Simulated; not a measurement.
ZnGa2Te4 (I-4) from a database structure, relaxed with r2SCAN. The symmetry is I-4 (No. 82, tetragonal); conventional cell a = 6.017 Å, c = 11.901 Å, 30.78 Å³ an atom. Zn has 4 Te at 2.66 Å; Ga has 4 Te at 2.64 Å; Te has 2 Ga at 2.64 Å and 1 Zn at 2.66 Å.

```yaml
crystal:
  lattice:
    - [-3.00851, 3.00851, 5.95074]
    - [3.00851, -3.00851, 5.95074]
    - [3.00851, 3.00851, -5.95074]
  atoms:
    - { symbol: Zn, position: [0.00000, 0.00000, 0.00000] }
    - { symbol: Ga, position: [0.50000, 0.50000, 0.00000] }
    - { symbol: Ga, position: [0.25000, 0.75000, 0.50000] }
    - { symbol: Te, position: [0.39754, 0.89439, 0.02689] }
    - { symbol: Te, position: [0.10561, 0.13250, 0.50315] }
    - { symbol: Te, position: [0.62935, 0.60246, 0.49685] }
    - { symbol: Te, position: [0.86750, 0.37065, 0.97311] }
```

4 runs of a PAW code on this cell differ in the functional (and in the settings that go with it). Levels are in eV from each run's valence top; v1 is the last filled band, c1 the first empty one.

Run A, mean stress 0.0 GPa (compression positive):
```tsv
point	v4	v3	v2	v1	c1	c2
Γ	-2.06	-0.06	0.00	0.00	1.56	2.07
X	-1.16	-0.65	-0.65	-0.45	1.49	1.78
P	-1.13	-1.13	-0.63	-0.60	2.07	2.09
N	-1.89	-1.44	-1.15	-0.63	2.65	2.92
M	-1.57	-1.57	-0.96	-0.96	1.49	1.56
S	-1.77	-1.57	-0.86	-0.61	1.98	2.83
```

Run B, mean stress 0.0 GPa (compression positive):
```tsv
point	v4	v3	v2	v1	c1	c2
Γ	-2.22	-0.06	0.00	0.00	2.55	3.12
X	-1.23	-0.71	-0.71	-0.50	2.51	2.81
P	-1.22	-1.20	-0.69	-0.66	3.13	3.15
N	-2.03	-1.57	-1.23	-0.71	3.80	4.08
M	-1.67	-1.67	-1.07	-1.07	2.53	2.61
S	-1.88	-1.72	-0.92	-0.67	3.05	4.00
```

Run C, mean stress +0.2 GPa (compression positive):
```tsv
point	v4	v3	v2	v1	c1	c2
Γ	-2.16	-0.06	0.00	0.00	1.94	2.48
X	-1.20	-0.69	-0.68	-0.48	1.89	2.18
P	-1.19	-1.18	-0.66	-0.64	2.49	2.51
N	-1.98	-1.53	-1.20	-0.67	3.14	3.41
M	-1.63	-1.63	-1.03	-1.03	1.89	1.98
S	-1.84	-1.67	-0.90	-0.65	2.41	3.33
```

Run D, mean stress +1.5 GPa (compression positive):
```tsv
point	v4	v3	v2	v1	c1	c2
Γ	-1.99	-0.06	0.00	0.00	1.14	1.75
X	-1.12	-0.64	-0.63	-0.45	1.15	1.45
P	-1.11	-1.09	-0.63	-0.60	1.77	1.78
N	-1.85	-1.42	-1.13	-0.62	2.35	2.61
M	-1.52	-1.52	-0.94	-0.94	1.22	1.30
S	-1.71	-1.53	-0.84	-0.60	1.70	2.51
```

Problem. Match the runs to PBE, r2SCAN, HSE06, PBE0.

Solution. A is r2SCAN, B is PBE0, C is HSE06, D is PBE. In order of the gap: PBE 1.14, r2SCAN 1.49, HSE06 1.89, PBE0 2.51 eV.

Spin-unpolarised throughout; all numbers are computed.

No spin-orbit coupling is included; it can move band edges with weight on the heavy atoms by tenths of an eV.

The stress of a hybrid is loosely converged in these runs.

Wall times with 7 atoms in the input: PBE band structure, 25 s; r2SCAN single point, 27 s; PBE relaxation, 45 s; r2SCAN relaxation, 1.9 min; PBE0 single point, 4.7 min; HSE06 single point, 4.8 min. They ran on 4 threads of Arm Neoverse V2. Launch command: `dft run input.yaml --threads 4 --pin off --max-ram 5529MiB --backend cpu --events-out ev --progress --plain --runs-dir out`. Each time covers all that its run computed. The hosts were shared, so the times are rough. The program was a development build.
